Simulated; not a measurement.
# One structure, 3 elements: MoS2, MoSe2, Te2Mo

Plane-wave DFT with scalar-relativistic PAW potentials, cutoff 420 eV, Γ-centred meshes chosen by cell and gap, Gaussian smearing with energies taken to zero width. Every cell was relaxed (cell and atoms) in a run of its own, within the symmetry of its start. Functional: PBEsol.

All members share space group P-3m1 and the same sites; only the element on one set of sites changes (S, Se, Te). Members needn't be the stable form of their composition. Energies over the elements, where given, are against the elements' standard states in the same functional (H₂, N₂, O₂ and halogens uncorrected, Hg as a solid). The first member:

Space group P-3m1 (No. 164). a = 3.141 Å, b = 3.141 Å, c = 21.568 Å, α = 90.00°, β = 90.00°, γ = 120.00°
| atom | site | symmetry | x | y | z |
| --- | --- | --- | --- | --- | --- |
| Mo | 2d | 3m. | 0.6667 | 0.3333 | 0.1458 |
| S | 2d | 3m. | 0.3333 | 0.6667 | 0.2180 |
| S | 2d | 3m. | 0.6667 | 0.3333 | 0.9265 |

| compound | V (Å³/atom) | a (Å) | c (Å) | gap on mesh (eV) | energy over elements (eV/atom) |
| --- | --- | --- | --- | --- | --- |
| MoS2 | 30.71 | 3.141 | 21.568 | 1.38 | -0.967 |
| Te2Mo | 42.43 | 3.492 | 24.101 | 1.02 | -0.274 |

Q: Predict the member with Se.

A: V (Å³/atom) 35.17, a (Å) 3.268, c (Å) 22.810, gap on mesh (eV) 1.27, energy over elements (eV/atom) -0.711. Interpolating linearly in period between S and Te would give 36.57 Å³/atom (4.0 % too large) and a gap of 1.20 eV, with -0.620 eV/atom over the elements. Over the whole series the volume grows at each step down the group; the gap narrows; binding against the elements weakens. The p levels of the anion rise down the group and lift the valence band, the usual cause of such narrowing. Less electronegative, larger anions gain less from charge transfer and lattice energy, in line with the weaker binding.

Spin-orbit coupling is left out, which matters for the bands of heavy elements. Each cell of MoS2, MoSe2, Te2Mo holds layers, and where no dispersion correction was added their binding is poorly described.

Run times: 7 timed runs behind this took 0.53 s to 2.5 min of wall time each (median 6.6 s), on 1 to 8 threads of AMD EPYC 9R45 (Zen 5) or Arm Neoverse V2 (where recorded). Launch command of the longest: `dft run input.yaml --threads 1 --pin off --max-ram 2560MiB --backend cpu --events-out ev --progress --plain --runs-dir out`. Some hosts were shared, and the program was a development build.
